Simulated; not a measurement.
## BiBrO: what symmetry allows forces and stress to be

```
CELL_PARAMETERS angstrom
4.07519 -0.03532 0.01098
-0.03532 4.07519 0.01098
0.02271 0.02271 8.30942
ATOMIC_POSITIONS crystal
Bi 0.99984 0.49788 0.15339
Bi 0.50212 0.00016 0.84661
Br 0.00348 0.50993 0.65307
Br 0.49007 0.99652 0.34693
O 0.00442 0.99558 0.00000
O 0.50007 0.49993 0.00000
```

The calculation used an electronic-structure code, DFT PBE, scalar-relativistic, plane waves, PAW.

Settings: cutoff 420 eV, Γ-centred mesh 8×8×4 on the computed 6-atom cell, Gaussian smearing of 0.02 eV; no spin polarisation.

This distorted cell has space group C2, with 2 operations.

**Question.** Without a calculation: in which directions can each atom feel a force?

**Answer.** A force must be left unchanged by every operation that keeps its atom in place, so it lies in the space that those operations leave fixed. Atoms that the group maps onto each other feel forces of one size.
```json
{"atom": "Bi1", "site symmetry": "1", "operations at the site": "1", "equivalent to atom": "1", "allowed force (Cartesian)": "any direction"}
{"atom": "Bi2", "site symmetry": "1", "operations at the site": "1", "equivalent to atom": "1", "allowed force (Cartesian)": "any direction"}
{"atom": "Br3", "site symmetry": "1", "operations at the site": "1", "equivalent to atom": "3", "allowed force (Cartesian)": "any direction"}
{"atom": "Br4", "site symmetry": "1", "operations at the site": "1", "equivalent to atom": "3", "allowed force (Cartesian)": "any direction"}
{"atom": "O5", "site symmetry": "2", "operations at the site": "2", "equivalent to atom": "5", "allowed force (Cartesian)": "along (0.71, -0.71, 0.00)"}
{"atom": "O6", "site symmetry": "2", "operations at the site": "2", "equivalent to atom": "6", "allowed force (Cartesian)": "along (0.71, -0.71, 0.00)"}
```

That leaves 8 independent force components of 18, tied by 1 condition that the forces sum to zero, so 7 remain. A relaxation in this cell that keeps the symmetry moves the atoms in these directions alone.

**Question.** And the stress tensor?

**Answer.** It must be invariant under the point group, which leaves 4 independent components: xx = yy, yz = xz.

**Question.** Do the computed values obey this?

**Answer.** Yes. Forces (eV/Å):
```
Bi1  0.037 -0.003 -0.574
Bi2  0.003 -0.037  0.574
Br3 -0.010 -0.037  0.334
Br4  0.037  0.010 -0.334
O5  -0.088  0.088  0.000
O6   0.021 -0.021  0.000
```

Stress (GPa, compression positive, xx yy zz yz xz xy): -5.10 -5.10 -2.77 -0.02 -0.02 0.67. The program imposes the same operations on density, forces and stress, so this confirms the analysis and is no independent test of the calculation.

Spin–orbit coupling is left out, which can shift energies with elements as heavy as these.

Cost: the PBE single point behind this (6 atoms in its input) took 58 s of wall time on one thread (processor not recorded). The program was a development build.
